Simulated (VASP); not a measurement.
# BaVO3 (Pm-3m) in VASP: reference runs, part 2 of 2

VASP 6.6.1. The steps go on from the part before.

## Step 3: Single point, PBE, collinear spin, ferromagnetic start (atoms moved at random, drawn with an rms of 0.05 Å)

Contents of INCAR:

```
SYSTEM = BaVO3
  ALGO = Normal
  EDIFF = 1E-7
  ENCUT = 520
  GGA = PE
  ISIF = 2
  ISMEAR = -1
  ISPIN = 2
  LASPH = .True.
  LCHARG = .False.
  LMAXMIX = 4
  LORBIT = 11
  LREAL = .False.
  LWAVE = .False.
  MAGMOM = 0 2 0 0 0
  NBANDS = 32
  NELM = 100
  PREC = Accurate
  SIGMA = 0.05
```

Contents of KPOINTS:

```
k-points
0
Gamma
  7 7 7
  0 0 0
```

Contents of POSCAR:

```
BaVO3
1.0
    3.9824850000      0.0000000000      0.0000000000
    0.0000000000      3.9824850000      0.0000000000
    0.0000000000      0.0000000000      3.9824850000
Ba V O
1 1 3
Direct
   -0.0047980000     -0.0031470000      0.0101540000
    0.5074840000      0.4969930000      0.5001700000
    0.5014530000      0.4922610000     -0.0072810000
   -0.0025530000      0.4935040000      0.4808400000
    0.5037050000     -0.0047410000      0.4901790000
```

Potentials or basis: VASP PAW PBE potentials, release 64 (Ba_sv, V_sv, O).

Run with:

```console
> cat potpaw_PBE.64/Ba_sv/POTCAR potpaw_PBE.64/V_sv/POTCAR potpaw_PBE.64/O/POTCAR > POTCAR
> mpirun -np 1 vasp_std > vasp.out
```

OUTCAR:

```text
SYSTEM = BaVO3
   EDIFF = 1E-7
   ENCUT = 520
   GGA = PE
   ISIF = 2
   ISMEAR = -1
   ISPIN = 2
   LASPH = .True.
   LORBIT = 11
   LREAL = .False.
   NELM = 100
   PREC = Accurate

 ion  position               nearest neighbor table
   1  0.995  0.997  0.010-   4 2.73   5 2.74   4 2.74   5 2.78   3 2.79   3 2.81   3 2.82   3 2.85
                             5 2.85   4 2.89   5 2.90   4 2.91   2 3.40   2 3.40   2 3.44   2 3.44
   2  0.507  0.497  0.500-   4 1.95   3 1.96   5 1.98   5 2.00   3 2.02   4 2.03   1 3.40   1 3.40
                             1 3.44   1 3.44   1 3.45   1 3.46   1 3.50   1 3.50
   3  0.501  0.492  0.993-   2 1.96   2 2.02   1 2.79   1 2.81   1 2.82   1 2.85
   4  0.997  0.494  0.481-   2 1.95   2 2.03   1 2.73   1 2.74   1 2.89   1 2.91
   5  0.504  0.995  0.490-   2 1.98   2 2.00   1 2.74   1 2.78   1 2.85   1 2.90

  LATTYP: Found a simple cubic cell.
 ALAT       =     3.9824850000

  Lattice vectors:

 A1 = (   3.9824850000,   0.0000000000,   0.0000000000)
 A2 = (   0.0000000000,   3.9824850000,   0.0000000000)
 A3 = (   0.0000000000,   0.0000000000,   3.9824850000)

Analysis of symmetry for initial positions (statically):
=====================================================================
 Subroutine PRICEL returns:
 Original cell was already a primitive cell.

 Routine SETGRP: Setting up the symmetry group for a
 simple cubic supercell.

 Subroutine GETGRP returns: Found  1 space group operations
 (whereof  1 operations were pure point group operations)
 out of a pool of 48 trial point group operations.

The static configuration has the point symmetry C_1 .

Analysis of symmetry for dynamics (positions and initial velocities):
=====================================================================
 Subroutine PRICEL returns:
 Original cell was already a primitive cell.

 Routine SETGRP: Setting up the symmetry group for a
 simple cubic supercell.

 Subroutine GETGRP returns: Found  1 space group operations
 (whereof  1 operations were pure point group operations)
 out of a pool of 48 trial point group operations.

[... 204 lines left out ...]
 spin component 1

 k-point     1 :       0.0000    0.0000    0.0000
  band No.  band energies     occupation
      1     -60.3594      1.00000
      2     -34.1568      1.00000
      3     -34.1538      1.00000
      4     -34.1499      1.00000
      5     -21.0313      1.00000
      6     -13.3850      1.00000
[... 1389 lines left out ...]
     31      15.2303      0.00000
     32      17.2939      0.00000

 [... further k-points ...]

 spin component 2

 k-point     1 :       0.0000    0.0000    0.0000
  band No.  band energies     occupation
      1     -60.3606      1.00000
      2     -34.1579      1.00000
      3     -34.1549      1.00000
      4     -34.1510      1.00000
      5     -21.0313      1.00000
      6     -13.3850      1.00000
[... 1389 lines left out ...]
     31      15.2302      0.00000
     32      17.2936      0.00000

 [... further k-points ...]

------------------------ aborting loop because EDIFF is reached ----------------------------------------

  FORCE on cell =-STRESS in cart. coord.  units (eV):
  Direction    XX          YY          ZZ          XY          YZ          ZX
  --------------------------------------------------------------------------------------
  -------------------------------------------------------------------------------------
  Total       -0.7205478     -0.7475701     -0.7675530      0.0011640      0.0294548     -0.0184237
  in kB      -18.2772524    -18.9626943    -19.4695779      0.0295247      0.7471428     -0.4673316
  external PRESSURE =     -18.9031749 kB  Pullay stress =       0.0000000 kB

 VOLUME and BASIS-vectors are now :
 -----------------------------------------------------------------------------
  energy-cutoff  :      520.00
  volume of cell :       63.16
      direct lattice vectors                 reciprocal lattice vectors
     3.982485000  0.000000000  0.000000000     0.251099502  0.000000000  0.000000000
     0.000000000  3.982485000  0.000000000     0.000000000  0.251099502  0.000000000
     0.000000000  0.000000000  3.982485000     0.000000000  0.000000000  0.251099502

 POSITION                                       TOTAL-FORCE (eV/Angst)
 -----------------------------------------------------------------------------------
      3.96338      3.96995      0.04044         0.235190     -0.050334     -0.455655
      2.02105      1.97927      1.99192        -0.135118     -0.083292     -0.159136
      1.99703      1.96042      3.95349        -0.022839      0.128809     -0.253853
      3.97232      1.96537      1.91494         0.012087      0.094515      0.572862
      2.00600      3.96360      1.95213        -0.089319     -0.089698      0.295783
 -----------------------------------------------------------------------------------
    total drift:                                0.000226     -0.000483     -0.000178

  FREE ENERGIE OF THE ION-ELECTRON SYSTEM (eV)
  ---------------------------------------------------
  free  energy   TOTEN  =       -38.9611511061 eV

  energy  without entropy=      -38.9488960886  energy(sigma->0) =      -38.95502360

 total charge

# of ion       s       p       d       tot
------------------------------------------
    1        2.008   5.651   0.338   7.998
    2        2.250   6.274   2.848  11.372
    3        1.564   3.439   0.000   5.003
    4        1.564   3.440   0.000   5.004
    5        1.564   3.439   0.000   5.003
--------------------------------------------------
tot          8.949  22.244   3.187  34.379

 magnetization (x)

# of ion       s       p       d       tot
------------------------------------------
    1        0.000   0.000  -0.000   0.000
    2       -0.000  -0.000  -0.001  -0.001
    3        0.000   0.000   0.000   0.000
    4        0.000   0.000   0.000   0.000
    5        0.000   0.000   0.000   0.000
--------------------------------------------------
tot         -0.000   0.000  -0.001  -0.001
```

OSZICAR:

```text
N       E                     dE             d eps       ncg     rms          rms(c)
DAV:   1     0.403989392311E+03    0.40399E+03   -0.22472E+04 22048   0.130E+03
DAV:   2    -0.264475018116E+02   -0.43044E+03   -0.41136E+03 26144   0.381E+02
DAV:   3    -0.496674507109E+02   -0.23220E+02   -0.22988E+02 26624   0.952E+01
[... 10 lines left out ...]
DAV:  14    -0.389611606132E+02   -0.14448E-04   -0.15785E-04 25032   0.848E-02    0.428E-02
DAV:  15    -0.389611692991E+02   -0.86859E-05   -0.82092E-06 29600   0.180E-02    0.392E-02
DAV:  16    -0.389611542586E+02    0.15041E-04   -0.20536E-05 25984   0.361E-02    0.198E-02
DAV:  17    -0.389611512639E+02    0.29947E-05   -0.28463E-05 27656   0.381E-02    0.801E-03
DAV:  18    -0.389611511165E+02    0.14733E-06   -0.22507E-06 24896   0.105E-02    0.387E-03
DAV:  19    -0.389611511061E+02    0.10434E-07   -0.72870E-08 18008   0.177E-03
   1 F= -.38961151E+02 E0= -.38955024E+02  d E =-.122550E-01  mag=    -0.0006
```

stdout:

```text
POSCAR found type information on POSCAR BaV O
 POSCAR found :  3 types and       5 ions
 scaLAPACK will be used
 LDA part: xc-table for (Slater+PW92), standard interpolation
 POSCAR, INCAR and KPOINTS ok, starting setup
 FFT: planning ... GRIDC
 FFT: planning ... GRID_SOFT
 FFT: planning ... GRID
 WAVECAR not read
 entering main loop
```

Results:

```yaml
Free_energy: -38.9612 eV
Pressure: -1.9 GPa
Largest_force: 0.581 eV/Å
Band_gap_on_the_k_mesh: none (metal or under the smearing width)
Net_moment: 0.00 μB per cell
Valence_electrons_inside_the_program's_atomic_spheres: Ba 8.00; V 11.37; O 5.00
```

Forces on the atoms (eV/Å):
```
Ba   0.235 -0.050 -0.456
V   -0.135 -0.083 -0.159
O   -0.023  0.129 -0.254
O    0.012  0.095  0.573
O   -0.089 -0.090  0.296
```

Stress tensor (GPa, compression positive):
```
-1.83  0.00 -0.05
 0.00 -1.90  0.07
-0.05  0.07 -1.95
```

Caveat: semilocal functionals often make such compounds metallic where correlation or magnetic order opens a gap, which also shifts bond lengths. Spin-orbit coupling is left out, which matters for the levels of Ba.
